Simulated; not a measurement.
# How far is PAW off for YGe2Ru2?

```
Y Ge Ru
1.0
    -2.11250    2.11250    4.91850
     2.11250   -2.11250    4.91850
     2.11250    2.11250   -4.91850
Y Ge Ru
1 2 2
Direct
  0.00000 0.00000 0.00000
  0.37100 0.37100 0.00000
  0.62900 0.62900 0.00000
  0.75000 0.25000 0.50000
  0.25000 0.75000 0.50000
```

Atom numbers follow the list: Y1, Ge2, Ge3, Ru4, Ru5.

The cell is COD entry 1538035, as deposited and not checked against the literature; nothing was relaxed.

Spin polarisation is left out, and whether a magnetic state lies lower isn't shown here.

Methods: DFT, PBE, PAW with the program's default frozen-core files, scalar-relativistic; DFT, PBE, all-electron PAW with datasets made for the crystal, scalar-relativistic; DFT, PBE, all-electron LAPW, scalar-relativistic.

For PAW: a Γ-centred 7×7×9 k mesh, Fermi–Dirac smearing of 0.08 eV, cutoff 420 eV, no spin polarisation; this mesh doesn't keep the crystal's whole symmetry, which leaves small spurious terms. The crystal-made all-electron datasets (AE datasets) take a cutoff of 340 eV at this cell. LAPW targets a basis error of 0.5 meV/atom. The runs share mesh, smearing and spin set-up. Plane-wave (PAW) pressures include the program's estimate of the Pulay term.

Stress and pressure are positive in compression.

Spin–orbit coupling is left out, which moves gradients at and beside heavy atoms by some per cent and at worst by a factor of two.

In a metal, gradients converge slowly with the k mesh: the values move by tens of per cent from one mesh to another, at times in sign, so only the comparison on one mesh counts.

Levels count from the Fermi level.

```
                             quantity     PAW  AE datasets    LAPW
                       pressure (GPa)    3.27         3.28    3.28
                      stress xx (GPa)    3.35         3.36    3.36
                      stress zz (GPa)    3.12         3.12    3.12
               force on Ge2, z (eV/Å)   0.042        0.043   0.043
       highest filled level at Γ (eV)  -0.073       -0.073  -0.073
         lowest empty level at Γ (eV)   0.025        0.025   0.025
       highest filled level at S (eV)  -1.274       -1.274  -1.274
         lowest empty level at S (eV)   1.094        1.094   1.094
 field gradient Vzz at Y1 (10²¹ V/m²)   -9.36            ?       –
field gradient Vzz at Ge2 (10²¹ V/m²)    6.19         6.17       –
field gradient Vzz at Ru4 (10²¹ V/m²)       ?            ?       –
```

Task: Give the missing entry: row "field gradient Vzz at Y1 (10²¹ V/m²)", column "AE datasets".

Result: -9.21.

Task: What belongs in the row "field gradient Vzz at Ru4 (10²¹ V/m²)", column "AE datasets"?

Result: 4.45.

Task: What belongs in the row "field gradient Vzz at Ru4 (10²¹ V/m²)", column "PAW"?

Result: 4.15.

Time and hardware: 3 timed runs behind this (inputs of 5 atoms) took 32 s to 2.2 min of wall time each, on 2 threads (processor not recorded). The program was a development build.
